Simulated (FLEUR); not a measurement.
# SnPt: equation of state with LDA

SnPt:

```xyz
4
Lattice="4.1014 0.0000 0.0000 -2.0507 3.5519 0.0000 0.0000 0.0000 5.4405" Properties=species:S:1:pos:R:3 pbc="T T T"
Pt    0.0000    0.0000    2.7203
Pt    0.0000    0.0000    0.0000
Sn    2.0507    1.1840    4.0804
Sn    0.0000    2.3679    1.3601
```

```yaml
Program: FLEUR MaX-R8.1 (later development tree)
Task: equation of state
Functional: LDA
Potentials_or_basis: all-electron
Basis: FLAPW
Kmax: 4.24 1/bohr
k_mesh: 8 × 8 × 5
Occupations: fermi-dirac, width 0.05 eV
Spin: no spin polarisation
Gmax: 13.2 1/bohr
Muffin-tin_radii: Pt 2.31, Sn 2.33 bohr
lmax: Pt 10, Sn 10
lnonsphr: Pt 10, Sn 10
Local_orbitals_a_species: Pt 5, Sn 5
```

* Equilibrium volume: 19.58 Å³/atom
* Bulk modulus at fixed shape and positions: 160 GPa
* Pressure derivative of the bulk modulus: 5.4 (rough: it moves with the points fitted)

Energy against volume, from the lowest point:
```csv
volume (Å³/atom),energy (meV/atom)
18.625,24.60
19.022,7.18
19.814,0.00
20.607,22.63
21.003,42.89
```

Caveat: the cell was scaled at fixed shape and fractional positions, which overstates the stiffness of a crystal with free parameters, most of all of layers and chains. Spin-orbit coupling is left out, which matters for the levels of Pt.
